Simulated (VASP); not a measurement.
GaP:

```xyz
4
Lattice="3.8417 0.0000 0.0000 -1.9209 3.3270 0.0000 0.0000 0.0000 6.3329" Properties=species:S:1:pos:R:3 pbc="T T T"
Ga    0.0000    2.2180    0.0003
Ga    1.9209    1.1090    3.1668
P     0.0000    2.2180    2.3682
P     1.9209    1.1090    5.5346
```

Measurements of this composition are mostly on another form, of space group No. 216.

| Item | Value |
| --- | --- |
| Program | VASP 6.6.1 |
| Task | relaxation of cell and atoms |
| Functional | PBE |
| Potentials or basis | VASP PAW PBE potentials, release 64 (Ga, P) |
| Cutoff | 580 eV |
| k mesh | 8 × 8 × 4 |
| Occupations | fermi-dirac, width 0.05 eV |
| Spin | no spin polarisation |

At the start: pressure 4.0 GPa; volume 20.24 Å³/atom.

Where does the relaxation end?

Over 5 steps the energy falls by 11.1 meV/atom and the volume is 21.17 Å³/atom (+4.6 %); space group P6_3mc (No. 186, to 0.05 Å).

Step by step:
```csv
step,energy change (eV),largest force (eV/Å),pressure (GPa),volume (Å³)
1,0.0000,0.0088,3.96,80.94
2,-0.0305,0.0266,-1.94,86.95
3,-0.0445,0.0148,0.01,84.70
4,-0.0444,0.0152,-0.06,84.77
5,-0.0445,0.0038,0.02,84.68
```

Final structure:
```cif
data_structure
_symmetry_space_group_name_H-M 'P 1'
_symmetry_Int_Tables_number 1
_cell_length_a 3.9007
_cell_length_b 3.9007
_cell_length_c 6.4266
_cell_angle_alpha 90.000
_cell_angle_beta 90.000
_cell_angle_gamma 120.000
_cell_volume 84.68
loop_
_atom_site_label
_atom_site_type_symbol
_atom_site_fract_x
_atom_site_fract_y
_atom_site_fract_z
_atom_site_occupancy
Ga1 Ga 0.33333 0.66667 0.99999 1
Ga2 Ga 0.66667 0.33333 0.49999 1
P1 P 0.33333 0.66667 0.37401 1
P2 P 0.66667 0.33333 0.87401 1
```

The PBE cell relaxation behind this (4 atoms in its input) took 54 s of wall time on one MPI rank of Intel Xeon Platinum 8559C (Emerald Rapids). The command was `mpirun -np 1 vasp_std > vasp.out`. The host was shared with other jobs, which can slow a run.
